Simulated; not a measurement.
**CaCd2P2 (P-3m1) under strain**

CaCd2P2 (started from an entry of an open crystallographic database), relaxed with r2SCAN. The symmetry is P-3m1 (No. 164, trigonal); conventional cell a = 4.288 Å, c = 7.041 Å, 22.43 Å³ an atom. Ca is surrounded by 6 P at 3.00 Å; Cd is surrounded by 4 P at 2.62–2.80 Å; P is surrounded by 4 Cd at 2.62–2.80 Å and 3 Ca at 3.00 Å.

The axes x, y and z are those of this cell:
```
CELL_PARAMETERS angstrom
4.28830 0.00000 0.00000
-2.14415 3.71378 0.00000
0.00000 0.00000 7.04131
ATOMIC_POSITIONS crystal
Ca 0.00000 0.00000 0.00000
Cd 0.33333 0.66667 0.63821
Cd 0.66667 0.33333 0.36179
P 0.33333 0.66667 0.24084
P 0.66667 0.33333 0.75916
```

Unstrained: With PBE the gap is 0.865 eV and direct, at Γ. The r2SCAN gap is direct at Γ: 1.338 eV. HSE06 gives a direct gap of 1.599 eV at Γ. Meshes: PBE 12×12×4, r2SCAN 12×12×4, HSE06 6×6×2. Strains are changes of length per length, and xy shears are angles. After each strain the atoms were relaxed again with r2SCAN within the symmetry that the strain leaves, so tilts or polar shifts that break it weren't tested; points keep the names that they have in the unstrained zone. The values are computed, spin-unpolarised, and not measurements.

Changes of the least gap in eV (an overlap counts as a negative gap):

| strain | volume change (%) | space group | PBE | r2SCAN | HSE06 | energy rise, r2SCAN (meV/atom) |
| --- | --- | --- | --- | --- | --- | --- |
| xy shear, engineering strain (angle) -5.21 % | -0.1 | P-1 | -0.170 | -0.218 | -0.180 | 7.9 |
| uniaxial -5.91 % along z | -5.9 | P-3m1 | -0.059 | -0.179 | -0.080 | 26.6 |
| isotropic -4.95 % on every length | -14.1 | P-3m1 | +0.352 | +0.194 | +0.305 | 114.4 |

Xy shear, engineering strain (angle) -5.21 %. r2SCAN: the gap goes from 1.338 to 1.120 eV (-0.218 eV); it turns from direct (Γ) to indirect (Γ → M [(1/2, 0, 0)]); least and direct gap lie within 0.04 eV, so its kind isn't settled. HSE06: the gap goes from 1.599 to 1.419 eV (-0.180 eV); with r2SCAN the top three valence levels at Γ, grouped 2+1 from the top over 68 meV, become 1+1+1 over 299 meV. Stress change with r2SCAN, compression positive: xx +0.06, yy +0.11, zz +0.07, xy +2.17, xz +0.06, yz -0.04 GPa.

Uniaxial -5.91 % along z, other directions held. HSE06: the gap goes from 1.599 to 1.519 eV (-0.080 eV); it turns from direct (Γ) to indirect (Γ–K (0.12) → Γ–A (0.27)); with r2SCAN the top three valence levels at Γ, grouped 2+1 from the top over 68 meV, become 1+2 over 88 meV. Stress change with r2SCAN, compression positive: xx +2.45, yy +2.45, zz +6.68 GPa.

Isotropic -4.95 % on every length. HSE06: the gap goes from 1.599 to 1.904 eV (+0.305 eV); it turns from direct (Γ) to indirect (Γ → L); with r2SCAN the top three valence levels at Γ, grouped 2+1 from the top over 68 meV, become 2+1 over 231 meV. Stress change with r2SCAN, compression positive: xx +14.05, yy +14.05, zz +11.62 GPa.

The runs are scalar-relativistic, without spin-orbit coupling.

Where an edge lies off the special points, it is a point of the mesh or the k point where a search put PBE's edge or least direct gap, reused for the other functionals, whose own edges may lie a little apart.

The meshes of the hybrids are coarse, so their gaps aren't converged to the digits shown.

The splittings at Γ are without spin-orbit coupling, which regroups them where it is of like size.

Wall time of the runs with 5 atoms in the input: PBE single point (4 runs), 4.4 to 20 s each; r2SCAN single point (4 runs), 12 to 55 s each; HSE06 single point (4 runs), 59 s to 2.1 min each. They ran on 4 threads of Arm Neoverse V1. Launch command: `dft run input.yaml --threads 4 --pin off --max-ram 4608MiB --backend cpu --events-out ev --progress --plain --runs-dir out`. This isn't a like-for-like benchmark. The hosts were shared, and the program was a development build.
